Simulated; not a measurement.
**What is wrong with this input? (BRh)**

Someone meant to compute BRh with PBE, plane waves and PAW and wrote this input.

```yaml
crystal:
  lattice:
    - [3.3770702812, 0.0, 0.0]
    - [-1.6885351406, 2.9246286539, 0.0]
    - [0.0, 0.0, 4.09568486]
  atoms:
    - { symbol: B, position: [0.0, 0.0, 0.0] }
    - { symbol: B, position: [0.0, 0.0, 0.5] }
    - { symbol: Rh, position: [0.6666666667, 0.3333333333, 0.75] }
    - { symbol: Rh, position: [0.3333333333, 0.6666666667, 0.25] }
basis:
  ecutwfc: 420
kpoints:
  mp_grid: { grid: [15, 15, 10] }
hamiltonian:
  xc: pbe
scf:
  occupations: { method: gaussian, width: 0.1 }
  max_iter: 2
  convergence: { accept_max_iter: true }
  initial_density: { chi_scale: 0, normalization: atom }
output:
  forces: true
  stress: true
  eigenvalues: true
```

Output, shortened (HF is the Harris–Foulkes energy, dr2 the density residual in eV):

```text
Warning: output.stress: scf.convergence.accept_max_iter lets an SCF close with its threshold on dr2 unmet. What such a close leaves in the stress no threshold then bounds, and a free energy that looks settled does not show it. To mend it, remove scf.convergence.accept_max_iter
Pseudopotential: B, paw, valence charge 3, recommended cutoff 420 eV (normal)
Pseudopotential: Rh, paw, valence charge 17, recommended cutoff 420 eV (normal)
Crystal: 4 atoms, lattice volume = 40.452 Å³
Basis set: ecut = 420 eV, 793 PW (Γ), exchange–correlation on 48×48×60 points (8 copies of the dense FFT grid, shifted against one another)
Bands: 24, of which v1, the nominal top of the filled ones, is band 20 counted from 1 (19 counted from 0)
Symmetry: 24 space group operations
Space group: P63/mmc (ITA 194), of the structure as read, at distance tolerance 3.4e-5 Å
k-points: 162 of 2250
Initial density: superposition of atomic densities
SCF iter   1: HF=-13121.912713 eV  Δρ=1.58e-1  dr2=1.31e1
SCF iter   2: F=-13117.376517 eV  HF=-13119.752242 eV  Δρ=7.06e-2  dr2=2.78e0
stopped at the declared iteration budget: scf.max_iter = 2 spent with dr2 = 2.8e0 eV against the standard gate 1.0e-7 eV (scf.convergence.accept_max_iter; the run is reported unconverged — every observable carries the unconverged density's error)
SCF 1 stopped at its iteration budget after 2 iterations (unconverged): F = -13117.376517 eV  dr2 = 2.78e0
SCF stopped at the declared iteration budget after 2 iterations (unconverged)
Free energy (F): -13117.376517 eV
E sigma→0 (E₀):  -13117.375095 eV
Entropy (-TS):   -0.002844 eV (-0.711 meV/atom)
Fermi energy:    19.817612 eV
--- Forces (eV/Å), atoms counted from 1 ---
  atom   1  B     -0.00000000     0.00000000     0.00000000
  atom   2  B     -0.00000000     0.00000000     0.00000000
  atom   3  Rh    -0.00000000    -0.00000000     0.00000000
  atom   4  Rh     0.00000000     0.00000000     0.00000000
--- Stress (GPa, compression-positive) ---
       -1.288262       0.000000       0.000000
       -0.000000      -1.288262       0.000000
        0.000000       0.000000       0.979578
  P = ⅓ Tr σ = -0.5323 GPa (-5.323 kbar)
```

Problem. Name the fault and the cure.

Solution. The fault is an unconverged density accepted at the iteration limit. The numbers come from a density that isn't self-consistent. The cure is a higher limit and no acceptance.

Fix (which also takes the starting density of the reference run):

```diff
 scf:
-  max_iter: 2
-  convergence: { accept_max_iter: true }
-  initial_density: { chi_scale: 0, normalization: atom }
```

With the mended input the run converges and gives a pressure of 3.36 GPa, no gap.

Time and hardware: of two timed runs behind this (inputs of 4 atoms; 1 unconverged or failed), the shorter lasted 2.2 s of wall time and the longer 3 s, on 2 threads (processor not recorded). The program was a development build.
